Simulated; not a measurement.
# ZnNi: properties at the relaxed cell

The task here is to estimate one member of a computed series from the others.

Program: an electronic-structure code. Level of theory: DFT PBEsol, scalar-relativistic, plane waves, PAW. These are calculated values, not measurements.

2 further runs of the same task are left out: 2 set aside as unsound or not needed.

## The structure to begin with

Symmetry: P4/mmm, No. 123, tetragonal system. Conventional cell: a = 2.669 Å, b = 2.669 Å, c = 3.221 Å, α = 90.00°, β = 90.00°, γ = 90.00°. Zn (site symmetry 4/mmm) is surrounded by 8 Ni at 2.48 Å and 4 Zn at 2.67 Å. Around Ni (site symmetry 4/mmm) lie 8 Zn at 2.48 Å and 4 Ni at 2.67 Å.

Coordinates:

```
Zn Ni
1.0
     2.66851    0.00000    0.00000
     0.00000    2.66851    0.00000
     0.00000    0.00000    3.22078
Zn Ni
1 1
Direct
  0.50000 0.50000 0.50000
  0.00000 0.00000 0.00000
```

This cell was relaxed beforehand with the same method: volume 11.47 Å³/atom, gap on the mesh none (metal).

The first run:

input.yaml

```yaml
crystal:
  lattice:
    - [2.6685126293, 0.0, 0.0]
    - [0.0, 2.6685126293, 0.0]
    - [0.0, 0.0, 3.2207760627]
  atoms:
    - { symbol: Zn, position: [0.5, 0.5, 0.5] }
    - { symbol: Ni, position: [0.0, 0.0, 0.0] }
basis:
  ecutwfc: 420
kpoints:
  mp_grid: { grid: [16, 16, 14] }
  band_path:
    path:
      - [[0.0, 0.0, 0.0], [0.0, 0.5, 0.0], [0.5, 0.5, 0.0], [0.0, 0.0, 0.0], [0.0, 0.0, 0.5], [0.0, 0.5, 0.5], [0.5, 0.5, 0.5], [0.0, 0.0, 0.5]]
      - [[0.0, 0.5, 0.0], [0.0, 0.5, 0.5]]
      - [[0.5, 0.5, 0.0], [0.5, 0.5, 0.5]]
    npoints: 14
hamiltonian:
  xc: pbesol
scf:
  occupations: { method: gaussian, width: 0.1 }
  n_extra_bands: 6
output:
  forces: true
  stress: true
  eigenvalues: true
  populations: true
  dos: { projected: true, de: 0.02, nscf_kmesh: { grid: [24, 24, 21] } }
  bader: true
```

Launch:

```console
dft run input.yaml --threads 1 --pin off --max-ram 2560MiB --backend cpu --events-out ev --progress --plain --runs-dir out
```

Steps of the session up to this table: Electronic structure at the relaxed geometry; Back to the database's cell; The cell scaled to 0.97 of its volume; The cell scaled to 1.03 of its volume; Volume × 0.94; Point at V/V0 = 1.06; The cell scaled to 0.91 of its volume; Point at V/V0 = 1.10; The cell scaled to 0.88 of its volume.

One of the session's tables, all rows but one given; the rest of the session is left out.

It belongs to the step «Fit of the equation of state». 

| volume (Å³/atom) | energy above the lowest point (meV/atom) | pressure (GPa) |
| --- | --- | --- |
| 10.091 | 113.5 | 30.01 |
| 10.435 | ? | ? |
| 10.779 | 24.9 | 12.37 |
| 11.123 | 5.8 | 5.63 |
| 11.468 | 0.0 | -0.03 |
| 11.812 | 5.3 | -4.77 |
| 12.156 | 20.0 | -8.75 |
| 12.614 | 51.5 | -13.05 |

Q: Estimate the row for volume (Å³/atom) = 10.435 from the others.

Worked estimate for «energy above the lowest point (meV/atom)». A straight line through the neighbours (10.091, 113.5) and (10.779, 24.9) gives 113.5 + (24.9 − 113.5) × (10.435 − 10.091) / (10.779 − 10.091) = 69.2; a parabola fitted to 3 rows on both sides gives 60.8.

As computed: energy above the lowest point (meV/atom): 59.8; pressure (GPa): 20.41. In «energy above the lowest point (meV/atom)» the line misses by +9.4 and the parabola by +1.0.

To keep in mind: The projections leave out shells that the potentials don't hold, such as empty d states. The final runs have no spin polarisation, so a magnetic state may lie lower.

Wall times with 2 atoms in the input, where recorded: PBEsol fixed-volume relaxation (7 runs), 9.3 to 26 s each; PBEsol single point (2 runs), 5.1 to 47 s each; PBEsol cell relaxation, 35 s. They ran on one thread of various Arm Neoverse and Intel Xeon processors. The times give a sense of scale, and aren't a controlled comparison. The hosts were shared, so the times are rough. The program was a development build.
